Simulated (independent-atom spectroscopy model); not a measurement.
## Ba₂LaNbO₆: electron backscattering and penetration

Material: Ba₂LaNbO₆, density 6.412 g/cm³ (from a cell in the Crystallography Open Database). Simulated by single-scattering Monte Carlo in a thick homogeneous target (6000 tracks per energy, so values carry statistical noise): Dirac partial-wave elastic cross sections of free atoms and continuous slowing down by the Joy-Luo formula, without straggling or secondary electrons. Tracks are followed down to 3 % of the beam energy or 100 eV, whichever is larger.

Input settings:

```yaml
task: "sem"
elements: ["Ba", "La", "Nb", "O"]
counts: [2, 1, 1, 6]
density: 6.412   # g/cm^3
beam_energy: [2, 7, 10]   # keV
tilt: 45   # deg
```

Beam tilt 45° from the normal.

```tsv
beam (keV)	backscatter coefficient	mean exit energy / beam energy	depth holding 99 % of tracks (nm)	median deposition depth (nm)	radius holding 90 % of exits (nm)
2	0.42	0.72	42	10	23
7	0.45	0.75	270	71	150
10	0.45	0.76	470	130	260
```

Run: 0.74 s of CPU time on 1 thread of Intel(R) Xeon(R) Processor @ 2.60GHz (shared host), peak memory 0.87 GiB.
